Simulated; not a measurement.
## Cu$_{3}$Sn (Fm-3m): electronic heat capacity and spin susceptibility from the density of states

Level of theory: DFT PBEsol, scalar-relativistic, plane waves, PAW.

Settings: cutoff 420 eV, Γ-centred mesh 12×12×12 on the computed 4-atom cell, Gaussian smearing of 0.10 eV; no spin polarisation.

Relaxed cell: Fm-3m, a = 6.052 Å, b = 6.052 Å, c = 6.052 Å, α = 90.00°, β = 90.00°, γ = 90.00°, 4 atoms in the primitive cell. Whether it is the stable form of this composition wasn't checked.

The density of states at the Fermi level is 0.874 states/eV in the cell of 4 atoms (1 formula unit; both spins, tetrahedra on a 18×18×18 mesh).

Question: What Sommerfeld coefficient and Pauli susceptibility does this give?

Answer: Per formula unit N(E_F) = 0.874 states/eV. γ = (π²/3) k_B² N(E_F) N_A = 2.357 mJ/(mol K²) per state/eV, so γ = 2.1 mJ/(mol K²), a mole of formula units. χ_P = μ_B² N(E_F) N_A = 3.23×10⁻⁵ emu/mol per state/eV gives 2.8×10⁻⁵ emu/mol. This is the bare band result: a measured γ of the same phase is as a rule larger by a factor 1 + λ from phonons and spin fluctuations, the spin part of χ is larger by the Stoner factor, and a measured χ also holds orbital and core terms. N(E_F) at one energy is sensitive to the mesh where the density of states has sharp peaks.

Cost: 1 run of about 1.1 core-minutes, on Arm Neoverse V2 (shared hosts).